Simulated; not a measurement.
Al$_{3}$Ru$_{2}$: how the energy converges with the cutoff

Al$_{3}$Ru$_{2}$, I4/mmm, a = 3.078 Å, c = 14.286 Å. The structure is a Materials Project entry; whether it is the stable form wasn't checked. The program: PBE, PAW, cutoff varied, Γ-centred 16×16×16 mesh on 5 atoms, Gaussian smearing 0.10 eV; no spin polarisation. Single points at one geometry, the cutoff alone changed; ΔE is the energy at zero smearing over the run at 850 eV (runs within 0.3 meV/atom of it are left out). The runs up to 380 eV lie under the cutoff recommended for these PAW datasets.

| cutoff (eV) | ΔE (meV/atom) |
| --- | --- |
| 150 | ? |
| 200 | 3705.56 |
| 250 | 668.09 |
| 300 | 88.90 |
| 350 | 9.30 |
| 380 | 3.26 |
| 420 | 1.55 |
| 460 | 0.86 |

**Question.** Assume ΔE falls exponentially with the cutoff, fit y = ln ΔE against x, the cutoff in eV, to the other rows, and predict the missing value.

**Answer.** y = 8.218, 6.504, 4.488, 2.230, 1.182, 0.438, -0.151. Means x = 337.1, y = 3.2727; Σ(Δx)² = 51743, ΣΔxΔy = -1763; the slope is their ratio. y = 14.76 − 0.03408 x, a factor of ten per 68 eV. At 150 eV this gives ΔE = 15490.78 meV/atom. The run gave 18878.27, a ratio of 0.82. Between neighbouring rows the decay runs from a factor of ten per 51 eV to one per 156 eV, so one exponential is only a rough guide. The fast fall gives way to a slow tail, so a fit to low cutoffs promises convergence too early.

Timing: 12 of the runs behind this (PBE single point; inputs of 5 atoms) took 9.2 to 73 s of wall time each (median 24 s), on one thread of Arm Neoverse V1 or Intel Xeon at 2.7 GHz. Launch command: `dft run input.yaml --threads 1 --pin off --max-ram 2560MiB --backend cpu --events-out ev --progress --plain --runs-dir out`. The hosts were shared, so the times are rough. The program was a development build.
